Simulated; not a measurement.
Set up this calculation, as the native input.

```
Task                : relaxation of cell and atoms
Functional          : PBE
Dispersion          : D3(BJ)
Potentials or basis : built-in PAW
Cutoff              : 420 eV (not typed: the program's choice for these potentials)
k mesh              : 3 × 7 × 6
Occupations         : fermi-dirac, width 0.05 eV
Spin                : no spin polarisation
```

SnS:

```
Sn S
1.0
    11.20000    0.00000    0.00000
     0.00000    3.98700    0.00000
     0.00000    0.00000    4.33400
Sn S
4 4
Direct
  0.88060 0.75000 0.88020
  0.61940 0.25000 0.38020
  0.38060 0.75000 0.61980
  0.11940 0.25000 0.11980
  0.14920 0.75000 0.52070
  0.35080 0.25000 0.02070
  0.64920 0.75000 0.97930
  0.85080 0.25000 0.47930
```

The input as run:

input.yaml

```yaml
crystal:
  lattice:
    - [11.2, 0.0, 0.0]
    - [0.0, 3.987, 0.0]
    - [0.0, 0.0, 4.334]
  atoms:
    - { symbol: Sn, position: [0.8806, 0.75, 0.8802] }
    - { symbol: Sn, position: [0.6194, 0.25, 0.3802] }
    - { symbol: Sn, position: [0.3806, 0.75, 0.6198] }
    - { symbol: Sn, position: [0.1194, 0.25, 0.1198] }
    - { symbol: S, position: [0.1492, 0.75, 0.5207] }
    - { symbol: S, position: [0.3508, 0.25, 0.0207] }
    - { symbol: S, position: [0.6492, 0.75, 0.9793] }
    - { symbol: S, position: [0.8508, 0.25, 0.4793] }
hamiltonian:
  xc: pbe
  pseudopotentials: { kind: paw }
  dispersion: d3bj
kpoints:
  mp_grid: { grid: [3, 7, 6] }
scf:
  occupations: { method: fermi_dirac, width: 0.05 }
output:
  forces: true
  stress: true
  write_density: true
  write_potential: true
  elf: true
  volumetric_format: npy
relax:
  f_tol: 0.01
  max_steps: 40
  cell: { stress_tol: 0.05 }
```

Potentials or basis: built-in PAW.

Run with:

```sh
$ dft run input.yaml --threads 2 --pin off --max-ram 5120MiB --backend cpu --events-out ev --progress --plain --runs-dir out
```

It gave:

```json
{"Relaxed volume": "23.77 Å³/atom", "Relaxed cell": "a = 11.165 Å, b = 4.001 Å, c = 4.258 Å, α = 90.00°, β = 90.00°, γ = 90.00°", "Space group after relaxing (to 0.05 Å)": "Pnma (No. 62)", "Energy gained by relaxing": "1.9 meV/atom", "Ionic steps": "7", "Pressure after relaxing": "0.0 GPa", "Band gap on the k mesh": "0.85 eV, indirect (least direct gap 0.90 eV)"}
```

Caveat: odd divisions of the mesh miss points on the zone boundary, where band edges often lie, so the gap on the mesh can be too wide; the plane-wave basis is chosen anew once the cell has moved, so the energies of steps on either side of that aren't comparable; spin-orbit coupling is left out, which moves the levels of the heavy elements.

It took 89 s on 2 threads of Arm Neoverse V1, with other jobs on the host, peak memory 0.6 GiB.
